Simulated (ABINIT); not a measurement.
The system is SnSeS.

```
Sn Se S
1.0
     3.76020    0.00000    0.00000
    -1.88010    3.25643    0.00000
     0.00000    0.00000    6.36403
Sn Se S
1 1 1
Direct
  0.33333 0.66667 0.00765
  0.00000 0.00000 0.75771
  0.66667 0.33333 0.23464
```

The cell comes from a database or a generator and needn't be the stable form of this composition.

Base run:

```yaml
Program: ABINIT 10.8.3 (patched build)
Functional: LDA
Potentials_or_basis: PseudoDojo NC SR LDA v0.4.1 standard
Cutoff: 1088 eV
k_mesh: 6 × 6 × 3
Occupations: fermi-dirac, width 0.05 eV
Spin: no spin polarisation
```

Its results: band gap on the k mesh 0.83 eV, indirect (least direct gap 1.17 eV); pressure -2.2 GPa; largest force 0.083 eV/Å.

Q: The run is repeated on the same cell with these changes: functional from LDA to r2SCAN; potentials or basis from PseudoDojo NC SR LDA v0.4.1 standard to JTH PAW PBE v2.0; cutoff from 1088 eV to 707 eV; valence electrons from 36 to 26. What comes out?

A: Band gap on the k mesh 1.28 eV, indirect (least direct gap 1.75 eV); pressure -0.1 GPa; largest force 0.028 eV/Å.

Caveats: spin-orbit coupling is left out, which moves the levels of the heavy elements; an odd mesh through Γ misses points on the zone boundary, where band edges often lie; the PAW data sets were made with another functional, which shifts forces and pressure a little (some runs).

Wall time of the runs with 3 atoms in the input: LDA single point, 46 s on 4 MPI ranks of Intel Xeon Platinum 8375C (Ice Lake); r2SCAN single point, 1.7 min on one thread of Arm Neoverse V2. Launch command of the longer: `abinit run.abi > log 2>&1`. This isn't a like-for-like benchmark. The hosts were shared with other jobs, which can slow a run.
